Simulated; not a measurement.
The cell is a 6-atom cell of Mo2SeS3 (P3m1) from a materials database; cell and atoms were relaxed with r2SCAN+rVV10. Space group P3m1 (No. 156), trigonal; conventional cell a = 3.205 Å, c = 12.596 Å, 18.67 Å³ an atom. Around Mo lie 6 S at 2.41 Å; around Mo lie 3 S at 2.40 Å and 3 Se at 2.52 Å; around Se lie 3 Mo at 2.52 Å; around S lie 3 Mo at 2.41 Å; around S lie 3 Mo at 2.40 Å.

```
CELL_PARAMETERS angstrom
3.20482 0.00000 0.00000
-1.60241 2.77546 0.00000
0.00000 0.00000 12.59609
ATOMIC_POSITIONS crystal
Mo 0.33333 0.66667 0.74725
Mo 0.00000 0.00000 0.25732
Se 0.33333 0.66667 0.12206
S 0.00000 0.00000 0.86992
S 0.00000 0.00000 0.62447
S 0.33333 0.66667 0.37899
```

The questions ask for values computed with a PAW code on this geometry. Calculated for a static, non-magnetic cell.

Given (12×12×2 mesh): The LDA gap is indirect, 0.73 eV (Γ to K), below the direct gap of 1.24 eV at K.

(1) What does PBE+SOC give for the gap (12×12×2 mesh)?

(2) How does the gap change from LDA to PBE0 (6×6×2)?

(3) Roughly how does the cost of the PBE+SOC run (12×12×2) compare with r2SCAN's (12×12×2)?

(4) How strongly does the crystal screen a field with clamped ions (r2SCAN)?

(5) What fraction of exact exchange does the dielectric-dependent hybrid take (1/ε∞ of PBE, averaged over directions)?

Results:

(1) PBE+SOC gives an indirect gap of 0.74 eV, from Γ to K; the least direct gap is 1.14 eV at K. Spin-orbit coupling itself accounts for -0.008 eV. The gap differs by +0.01 eV from LDA's.

(2) The PBE0 gap is indirect, 1.82 eV (Γ to K), below the direct gap of 2.28 eV at K. The gap differs by +1.10 eV from LDA's.

(3) About 3 times as much (2.4 core-minutes against 50 core-seconds, on 4 threads of Arm Neoverse V1 (shared host)).

(4) ε∞: 15.14 along x and y, 6.05 along z. Born charges, averaged over directions: Mo -1.06 to -0.75, Se +0.73, S +0.32 to +0.40 e.

(5) 0.079.

Only the levels marked +SOC include spin-orbit coupling.

The meshes of the hybrids are coarse, so their gaps aren't converged to the digits shown.
